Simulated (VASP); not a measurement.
CdTe: equation of state with PBE

Crystal: CdTe.

```
CELL_PARAMETERS angstrom
0.00000 3.20500 3.20500
3.20500 0.00000 3.20500
3.20500 3.20500 0.00000
ATOMIC_POSITIONS crystal
Te 0.75000 0.75000 0.75000
Cd 0.00000 0.00000 0.00000
```

* Program: VASP 6.6.1
* Task: equation of state
* Functional: PBE
* Potentials or basis: VASP PAW PBE potentials, release 64 (Te, Cd)
* Cutoff: 520 eV
* k mesh: 7 × 7 × 7
* Occupations: fermi-dirac, width 0.05 eV
* Spin: no spin polarisation

- Equilibrium volume: 36.35 Å³/atom (rough: see the caveat)
- Bulk modulus: 35 GPa (rough)

Energy against volume, from the lowest point:
| volume (Å³/atom) | energy (meV/atom) |
| --- | --- |
| 30.947 | 112.82 |
| 31.605 | 81.77 |
| 32.263 | 56.33 |
| 32.922 | 35.91 |
| 33.580 | 20.01 |
| 34.239 | 8.18 |
| 34.897 | 0.00 |

All runs of the series together: 3 min on 1 thread of Intel(R) Xeon(R) Platinum 8559C (Emerald Rapids) (shared host).

Caveat: the minimum lies near or beyond the end of the volumes run. The run has no spin-orbit coupling, so splittings on Te are missing.
